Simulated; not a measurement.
## Structures of Nb$_{5}$Si$_{3}$: which is lowest?

Plane-wave DFT with scalar-relativistic PAW potentials, cutoff 420 eV, Γ-centred meshes chosen by cell and gap, Gaussian smearing with energies taken to zero width. Every cell was relaxed (cell and atoms) in a run of its own, within the symmetry of its start. Functional: PBE.

Relaxed structures (starts from databases or built by putting these elements on another compound's sites):
A. P6_3/mcm, 16 atoms in the computed cell, a = 7.571 Å, c = 5.275 Å; sites (symmetry × multiplicity) Nb 3.2 × 4 + m2m × 6, Si m2m × 6; start: database
B. I4/mcm, 16 atoms in the computed cell, a = 6.602 Å, c = 11.921 Å; sites (symmetry × multiplicity) Nb ..m × 16 + 4/m.. × 4, Si 422 × 4 + m.2m × 8; start: database

Q: Rank them by energy. Could pressure change the order?

A:
```tsv
structure	group	E − E(lowest) (meV/atom)	V (Å³/atom)	gap on mesh (eV)
B	I4/mcm	0.0	16.24	0.00
A	P6_3/mcm	92	16.37	0.00
```

B is lowest, 92 meV/atom under A. The lowest is also the densest of these, so pressure wouldn't bring one of the others in at first order. Other structures may lie lower than all of these, and vibrations aren't counted.

Cost: of two timed runs behind this (PBE cell relaxation; inputs of 16 atoms), the shorter took 6.5 min of wall time and the longer 8.3 min, on one thread of Arm Neoverse V1. Launch command: `dft run input.yaml --threads 1 --pin off --max-ram 2560MiB --backend cpu --events-out ev --progress --plain --runs-dir out`. The hosts were shared, and the program was a development build.
